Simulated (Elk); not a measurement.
## NbW: single point with PBE

Crystal: NbW.

```
W Nb
1.0
     1.61743   -2.27363    0.00000
     1.61743    2.27363    0.00000
     0.00000    0.00000    4.59849
W Nb
1 1
Direct
  0.50000 0.50000 0.50000
  0.00000 0.00000 0.00000
```

The cell comes from a database or a generator and needn't be the stable form of this composition.

| Quantity | Value |
| --- | --- |
| Program | Elk 11.2.3 (patched build) |
| Task | single point |
| Functional | PBE |
| Potentials or basis | APW+lo converged |
| rgkmax | 10 |
| k mesh | 10 × 10 × 6 |
| Occupations | fermi-dirac, width 0.05 eV |
| Spin | no spin polarisation |

```
Band gap on the k mesh               : none (metal or under the smearing width)
Density of states at the Fermi level : 1.53 states/eV per cell
```

Levels at points of the mesh, in eV from the Fermi level:
```tsv
k point	band 17	band 18	band 19	band 20	band 21	band 22	band 23	band 24	band 25	band 26
(0.00, 0.00, 0.00)	-4.41	-2.32	-0.07	-0.04	0.02	1.81	2.86	3.01	3.48	4.14
(0.50, 0.00, 0.00)	-2.69	-2.12	-1.82	-0.96	-0.85	2.46	3.15	3.52	4.36	7.52
(0.50, 0.50, 0.00)	-4.39	-4.31	-2.22	1.92	3.03	3.86	5.64	5.75	5.75	6.77
(0.00, 0.00, 0.50)	-4.25	-1.71	-0.93	-0.87	-0.42	2.18	2.31	2.86	3.00	3.01
(0.50, 0.00, 0.50)	-4.27	-2.41	-2.02	1.49	2.28	3.02	3.02	3.85	4.16	6.48
(0.50, 0.50, 0.50)	-3.13	-2.45	-2.22	0.15	0.71	0.83	1.82	5.95	6.54	7.50
```

Wall time 12 min on 2 threads of Intel(R) Xeon(R) Processor @ 2.50GHz (Skylake/Cascade Lake), on a shared host, peak memory 0.28 GiB.

 The run has no spin-orbit coupling, so splittings on W are missing.
